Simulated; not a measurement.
# Pressure against volume: HgPd

```
CELL_PARAMETERS angstrom
3.06139 0.00000 0.00000
0.00000 3.06139 0.00000
0.00000 0.00000 3.77477
ATOMIC_POSITIONS crystal
Hg 0.00000 0.00000 0.00000
Pd 0.50000 0.50000 0.50000
```

Conventional cell: a = 3.061 Å, b = 3.061 Å, c = 3.775 Å, α = 90.00°, β = 90.00°, γ = 90.00°. Hg (atom 1) has 8 Pd at 2.87 Å and 4 Hg at 3.06 Å as nearest neighbours. Pd (atom 2) has 8 Hg at 2.87 Å and 4 Pd at 3.06 Å as nearest neighbours.

The cell is the one relaxed in the Materials Project (mp-2685), not relaxed further here; entries there can be hypothetical.

Spin polarisation is left out, and whether a magnetic state lies lower isn't shown here.

No spin–orbit coupling, which matters for the heavy atoms here.

All numbers are computed: DFT, r2SCAN, all-electron LAPW, scalar-relativistic; DFT, r2SCAN, PAW with the program's default frozen-core files, scalar-relativistic.

For LAPW: a Γ-centred 12×12×10 k mesh, Fermi–Dirac smearing of 0.08 eV, basis error target 0.5 meV/atom, no spin polarisation. PAW takes a cutoff of 500 eV at this cell (files made with PBE, cores remade for this functional). The runs share mesh, smearing and spin set-up. Plane-wave (PAW) pressures include the program's estimate of the Pulay term.

The cell above is scaled evenly, with fractional coordinates and shape held.

| V/V(cell) | V (Å³/atom) | P, LAPW (GPa) | P, PAW (GPa) | free energy over the lowest listed, PAW (meV/atom) |
| --- | --- | --- | --- | --- |
| 0.9405 | 16.636 | 7.46 | 7.42 | 17.6 |
| 0.9700 | 17.158 | 2.61 | 2.57 | 1.6 |
| 1.0000 | 17.689 | -1.42 | -1.44 | 0.0 |
| 1.0300 | 18.219 | -4.67 | -4.69 | 10.3 |
| 1.0600 | 18.750 | -7.30 | -7.32 | 30.4 |

What do Birch–Murnaghan fits to the pressures give?

LAPW: V0 = 17.49 Å³/atom, B0 = 129 GPa, B0′ = 5.9; PAW: V0 = 17.48 Å³/atom, B0 = 129 GPa, B0′ = 5.9.

PAW's V0 lies -0.02 % from the all-electron value and its B0 0.0 %. With shape and internal coordinates held, B0 is an upper bound to the relaxed modulus.

Timing: 10 timed runs behind this (inputs of 2 atoms) took 11 to 84 s of wall time each (median 40 s), on one thread of Intel Xeon 6975P-C (Granite Rapids). Launch command: `dft run input.yaml --threads 1 --pin off --max-ram 2048MiB --backend cpu --events-out ev --progress --plain --runs-dir out`. The hosts were shared, and the program was a development build.
